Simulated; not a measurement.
**Why doesn't this AgO calculation finish?**

The cell (4 atoms) is AgO in the coordinates of a database entry, unrelaxed (space group C2/c). Forces or pressure are large there, so the entry is far from the computed equilibrium and may be faulty or of a sample under other conditions. Source: COD entry 2310065; it may be a high-temperature, high-pressure or metastable form.

Level of theory: DFT, PBE, PAW, plane waves, scalar-relativistic.

```yaml
crystal:
  lattice:
    - [2.895, -1.75, 0.0]
    - [2.895, 1.75, 0.0]
    - [-1.65689, 0.0, 5.25498]
  atoms:
    - { symbol: Ag, position: [0.0, 0.5, 0.0] }
    - { symbol: Ag, position: [0.5, 0.0, 0.5] }
    - { symbol: O, position: [0.965, 0.035, 0.25] }
    - { symbol: O, position: [0.035, 0.965, 0.75] }
hamiltonian:
  xc: pbe
  pseudopotentials: { kind: paw }
basis:
  ecutwfc: 420
kpoints:
  mp_grid: { grid: [8, 8, 5] }
scf:
  occupations: { method: fermi_dirac, width: 0.05 }
  lower_state_search: "off"
  algorithm: density_mixing
  max_iter: 60
  mixing: { algorithm: anderson, ndim: 1, beta: 0.05, preconditioner: none }
output:
  forces: true
  stress: true
```

The starting density is a sum of atomic densities corrected by a trained network, so it is already close to self-consistency.

Time: 5.9 s on 2 threads of Intel(R) Xeon(R) 6975P-C, on a shared host, peak memory 0.4 GiB.

```
SCF iter   1: F=—  HF=-16310.555550 eV  |F-HF|=—  |Δ(HF+E_count)|=         —  Δρ=7.28e-3  dr2=9.43e-3  ethr=1.77e-3  ⟨swp⟩=5.3  Hψ=9183  notcnv=0
SCF iter   2: F=—  HF=-16310.557774 eV  |F-HF|=—  |Δ(HF+E_count)|=   2.22e-3  Δρ=6.81e-3  dr2=7.98e-3  ethr=1.89e-5  ⟨swp⟩=2.0  Hψ=4423  notcnv=0
SCF iter   3: F=—  HF=-16310.557437 eV  |F-HF|=—  |Δ(HF+E_count)|=   3.37e-4  Δρ=6.36e-3  dr2=6.77e-3  ethr=1.60e-5  ⟨swp⟩=1.0  Hψ=2697  notcnv=0
SCF iter   4: F=—  HF=-16310.557144 eV  |F-HF|=—  |Δ(HF+E_count)|=   2.93e-4  Δρ=5.95e-3  dr2=5.75e-3  ethr=1.35e-5  ⟨swp⟩=1.0  Hψ=2697  notcnv=0
SCF iter   5: F=—  HF=-16310.556905 eV  |F-HF|=—  |Δ(HF+E_count)|=   2.40e-4  Δρ=5.56e-3  dr2=4.90e-3  ethr=1.15e-5  ⟨swp⟩=1.0  Hψ=2697  notcnv=0
SCF iter   6: F=—  HF=-16310.556705 eV  |F-HF|=—  |Δ(HF+E_count)|=   2.00e-4  Δρ=5.20e-3  dr2=4.19e-3  ethr=9.80e-6  ⟨swp⟩=1.0  Hψ=2697  notcnv=0
SCF iter   7: F=—  HF=-16310.556541 eV  |F-HF|=—  |Δ(HF+E_count)|=   1.64e-4  Δρ=4.87e-3  dr2=3.60e-3  ethr=8.39e-6  ⟨swp⟩=1.0  Hψ=2697  notcnv=0
[... 46 iterations left out ...]
SCF iter  54: F=—  HF=-16310.555728 eV  |F-HF|=—  |Δ(HF+E_count)|=   1.78e-7  Δρ=2.68e-4  dr2=8.43e-6  ethr=1.90e-8  ⟨swp⟩=1.0  Hψ=2697  notcnv=0
SCF iter  55: F=—  HF=-16310.555729 eV  |F-HF|=—  |Δ(HF+E_count)|=   1.72e-7  Δρ=2.53e-4  dr2=7.47e-6  ethr=1.69e-8  ⟨swp⟩=1.0  Hψ=2697  notcnv=0
SCF iter  56: F=—  HF=-16310.555729 eV  |F-HF|=—  |Δ(HF+E_count)|=   1.65e-7  Δρ=2.38e-4  dr2=6.62e-6  ethr=1.49e-8  ⟨swp⟩=1.0  Hψ=2697  notcnv=0
SCF iter  57: F=—  HF=-16310.555729 eV  |F-HF|=—  |Δ(HF+E_count)|=   1.57e-7  Δρ=2.24e-4  dr2=5.87e-6  ethr=1.32e-8  ⟨swp⟩=1.0  Hψ=2697  notcnv=0
SCF iter  58: F=—  HF=-16310.555729 eV  |F-HF|=—  |Δ(HF+E_count)|=   1.49e-7  Δρ=2.11e-4  dr2=5.21e-6  ethr=1.17e-8  ⟨swp⟩=1.0  Hψ=5766  notcnv=0
SCF iter  59: F=—  HF=-16310.555729 eV  |F-HF|=—  |Δ(HF+E_count)|=   1.41e-7  Δρ=1.99e-4  dr2=4.62e-6  ethr=1.04e-8  ⟨swp⟩=1.0  Hψ=5766  notcnv=0
SCF iter  60: F=—  HF=-16310.555729 eV  |F-HF|=—  |Δ(HF+E_count)|=   1.33e-7  Δρ=1.88e-4  dr2=4.10e-6  ethr=9.24e-9  ⟨swp⟩=1.0  Hψ=5766  notcnv=0
did not converge after 60 iterations: dr2 = 4.10e-6 (threshold 1.00e-7), under the density mixer `anderson` [...]
```

Task: What is the cause, and what cures it?

Result: The residual is still falling at the end, but too slowly: by 3.4 decades in 60 iterations (from 9.4e-03 to 4.1e-06 eV); the run has run out of iterations. The setting at fault is “linear mixing, β 0.05, no preconditioner”: with the default settings (MSR1 mixing, preconditioner Kerker) the same cell converges in 7 iterations, with no gap on the k-mesh. With simple mixing and a small β each step removes only a small part of the error. Changes that cure it: iteration limit raised to 200 (92 iterations). No help: β raised to 0.5 (diverges, last residual 6e+01 eV); Kerker preconditioner added (still too slow, last residual 6e-05 eV).
